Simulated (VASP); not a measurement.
The system is TiP.

```
Ti P
1.0
     4.23391    0.00000    0.00000
    -2.11696    3.66667    0.00000
     0.00000    0.00000    4.87092
Ti P
2 2
Direct
  0.33333 0.66667 0.25000
  0.66667 0.33333 0.75000
  0.66667 0.33333 0.25000
  0.33333 0.66667 0.75000
```

The cell comes from a database or a generator and needn't be the stable form of this composition.

| Quantity | Value |
| --- | --- |
| Program | VASP 6.6.1 |
| Task | single point |
| Functional | PBE |
| Potentials or basis | VASP PAW PBE potentials, release 64 (Ti_sv, P) |
| Cutoff | 520 eV |
| k mesh | 7 × 7 × 6 |
| Occupations | fermi-dirac, width 0.05 eV |
| Spin | no spin polarisation |

On this cell: pressure 0.0 GPa; largest force under 0.003 eV/Å; band gap on the k mesh none (metal or under the smearing width).

The same run follows on a disturbed copy (atoms moved at random, drawn with an rms of 0.05 Å):

```xyz
4
Lattice="4.2339 0.0000 0.0000 -2.1170 3.6667 0.0000 0.0000 0.0000 4.8709" Properties=species:S:1:pos:R:3 pbc="T T T"
Ti    0.0050    2.4562    1.1439
Ti    2.1099    1.2188    3.6399
P     2.1202    1.2608    1.2327
P    -0.0397    2.4430    3.6649
```

Q: What changes?

A: The energy (extrapolated to zero smearing) moves by +16.0 meV/atom; pressure 0.4 GPa; largest force 1.089 eV/Å; band gap on the k mesh none (metal or under the smearing width).

Forces on the atoms (eV/Å):
```
Ti  -0.086  0.156  1.074
Ti  -0.216  0.077  0.495
P   -0.036 -0.281 -0.544
P    0.338  0.048 -1.025
```

Stress tensor (GPa, compression positive):
```
 0.82  0.77  0.07
 0.77 -0.47 -0.09
 0.07 -0.09  0.84
```

Time and hardware: of two timed runs behind this (PBE single point; inputs of 4 atoms), the shorter needed 27 s of wall time and the longer 2.2 min, on one MPI rank of AMD EPYC 9R45 (Zen 5). Launch command: `mpirun -np 1 vasp_std > vasp.out`. The hosts were shared, so the times are rough.
